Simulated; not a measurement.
A film clamped to a substrate in LiNbO₃

The calculation used DFT r2SCAN, scalar-relativistic, plane waves, PAW. The runs took a 500 eV cutoff, a Γ-centred 6×6×6 mesh and Gaussian smearing (0.05 eV). No spin polarisation. Energies are free energies at this smearing, counted from the undisturbed cell; pressure is positive in compression.

The starting cell (relaxed at this level; this form isn't the usual structure):

```
CELL_PARAMETERS angstrom
2.60451 1.50371 4.73865
-2.60451 1.50371 4.73865
0.00000 -3.00742 4.73865
ATOMIC_POSITIONS crystal
Li 0.35668 0.35668 0.35668
Li 0.64332 0.64332 0.64332
Nb 0.14378 0.14378 0.14378
Nb 0.85622 0.85622 0.85622
O 0.56169 0.95604 0.21559
O 0.21559 0.56169 0.95604
O 0.95604 0.21559 0.56169
O 0.43831 0.04396 0.78441
O 0.78441 0.43831 0.04396
O 0.04396 0.78441 0.43831
```

The cell (10 atoms, V0 = 111.35 Å³) is strained by p along both x and y and by q along z, fractional coordinates fixed. τp = (1/V0) ∂E/∂p = (σxx + σyy)(1 + p)(1 + q) and τq = (1/V0) ∂E/∂q = σzz(1 + p)², with tension positive.

```
     p q  ΔE (meV/atom)  τp (GPa)  τq (GPa)
 0.000   0.000           0.00      0.04     -0.01
-0.025   0.000          25.97    -30.86     -6.18
 0.025   0.000          23.12     25.77      4.96
 0.000  -0.025           5.69     -5.76     -6.66
 0.000   0.025           5.27      5.32      5.97
```

**Question.** Get the second derivatives of the energy density.

**Answer.** Central differences give A = ∂τp/∂p = 1133 GPa (C11 + C22 + 2 C12), C = ∂τq/∂q = 253 GPa (C33) and the cross term B = ∂τq/∂p = 223 GPa (C13 + C23); ∂τp/∂q = 222 GPa must equal B, and any difference shows higher-order terms. The ions are clamped.

**Question.** A film of this crystal grows with z along the normal on a substrate that imposes p. How does its thickness respond, and what does the misfit cost?

**Answer.** Count p and q from the stress-free cell. A free surface needs τq = 0, so q = −(B/C) p = -0.88 p. The energy density left is (A − B²/C) p²/2 = M p², with the biaxial modulus M = 468 GPa; a misfit of 1 % costs 3.25 meV/atom, against 3.94 meV/atom if the thickness were held.

Forces appear on the atoms along this scan, and letting them relax would lower the energy and soften the response.

The crystal resists in-plane strain far more than strain along z. Part of the gap between A = 1133 GPa and C = 253 GPa arises because p stretches two axes at once, but a quarter of A still exceeds C, so a lattice stable against in-plane shear would need C11 above C33. The coordinates show an ilmenite-like stacking, in which Nb and Li occupy separate layers between the oxygen planes. With the fractional coordinates fixed, both kinds of layer take the same fractional strain along z, so the low C can't come from softer Li–O layers yielding more than the Nb–O layers; such a redistribution could enter only once the ions relax. Free thickness recovers only a modest part of the misfit energy, despite the large Poisson response. Compression costs more than equal extension along both strain paths, as expected from steep short-range repulsion. Because this arrangement is centrosymmetric, the moduli can't be carried over to films of the usual ferroelectric phase, where strain also couples linearly to the polarisation through piezoelectricity.

Run times: 25 of the runs behind this (r2SCAN single point; inputs of 10 atoms) needed 7.2 to 9.7 s of wall time each (median 7.7 s), on 2 threads of AMD EPYC 7R43 (Zen 3). Launch command: `dft run input.yaml --threads 2 --pin off --max-ram 5120MiB --backend cpu --events-out ev --progress --plain --runs-dir out`. The hosts were shared, so the times are rough. The program was a development build.
